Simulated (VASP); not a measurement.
Wanted: the native input for a VASP 6.6.1 run.

| Property | Result |
| --- | --- |
| Task | RPA correlation energy |
| Functional | PBE |
| Potentials or basis | VASP PAW PBE potentials, release 64 (Ta_sv_GW, S_GW) |
| Cutoff | 350 eV |
| k mesh | 4 × 4 × 3 |
| Occupations | gaussian, width 0.05 eV |
| Spin | no spin polarisation |
| Cutoff of the response function | 200 |
| Frequency points | 12 |
| Further INCAR settings | ALGO = ACFDT; EDIFF = 1e-08; NBANDS = 484 |

The system is TaS.

```
Ta S
1.0
     3.32406    0.00000    0.00000
    -1.66203    2.87872    0.00000
     0.00000    0.00000    3.37656
Ta S
1 1
Direct
  0.66667 0.33333 0.00000
  0.00000 0.00000 0.50000
```

The cell comes from a database or a generator and needn't be the stable form of this composition.

The cell isn't the ideal one: volume scaled by 1.04.

These files were run (other wordings do the same):

POSCAR

```
TaS
1.0
    3.3240644800      0.0000000000      0.0000000000
   -1.6620322400      2.8787242836      0.0000000000
    0.0000000000      0.0000000000      3.3765634372
Ta S
1 1
Direct
    0.6666666667      0.3333333333      0.0000000000
    0.0000000000      0.0000000000      0.5000000000
```

INCAR.step1

```
ALGO = Normal ; EDIFF = 1E-8
ENCUT = 350 ; GGA = PE
ISMEAR = 0 ; LASPH = T
LCHARG = F ; LREAL = F
LWAVE = T ; NELM = 80
PREC = Accurate ; SIGMA = 0.05
```

INCAR.step2

```
AEXX = 1.0 ; AGGAC = 0.0
ALDAC = 0.0 ; ALGO = EIGENVAL
EDIFF = 1E-8 ; ENCUT = 350
GGA = PE ; ISMEAR = 0
ISTART = 1 ; LASPH = T
LCHARG = F ; LHFCALC = T
LREAL = F ; LWAVE = F
NELM = 1 ; PREC = Accurate
PRECFOCK = Fast ; SIGMA = 0.05
```

INCAR.step3

```
ALGO = Exact ; EDIFF = 1E-8
ENCUT = 350 ; GGA = PE
ISMEAR = 0 ; ISTART = 1
LASPH = T ; LCHARG = F
LOPTICS = T ; LREAL = F
LWAVE = T ; NBANDS = 484
NELM = 1 ; PREC = Accurate
SIGMA = 0.05
```

INCAR.step4

```
ALGO = ACFDT ; EDIFF = 1E-8
ENCUT = 350 ; ENCUTGW = 200
GGA = PE ; ISMEAR = 0
ISTART = 1 ; LASPH = T
LCHARG = F ; LREAL = F
LWAVE = F ; NBANDS = 484
NELM = 80 ; NOMEGA = 12
PREC = Accurate ; PRECFOCK = Fast
SIGMA = 0.05
```

KPOINTS

```
k-points
0
Gamma
  4 4 3
```

Potentials or basis: VASP PAW PBE potentials, release 64 (Ta_sv_GW, S_GW).

Launch:

```bash
$ cat potpaw_PBE.64/Ta_sv_GW/POTCAR potpaw_PBE.64/S_GW/POTCAR > POTCAR
$ cp INCAR.step1 INCAR
$ mpirun -np 1 vasp_std > vasp.out
$ cp INCAR.step2 INCAR
$ mpirun -np 1 vasp_std > vasp.out
$ cp INCAR.step3 INCAR
$ mpirun -np 1 vasp_std > vasp.out
$ cp INCAR.step4 INCAR
$ mpirun -np 1 vasp_std > vasp.out
```

It gave:

| Item | Value |
| --- | --- |
| Band gap on the k mesh, mean-field level | none (metal or under the smearing width) |
| RPA correlation energy | -15.373 eV/atom |
| RPA total energy per cell | -62.716 eV |
| RPA correlation energy per cell | -30.747 eV |

Caveat: the k mesh is coarse (spacing up to 0.62 Å⁻¹), so the values aren't converged; the ground state has no gap, which makes the many-body step unreliable.

It took 5 min on 1 thread of Intel(R) Xeon(R) Platinum 8559C (Emerald Rapids), with other jobs on the host, peak memory 0.34 GiB.
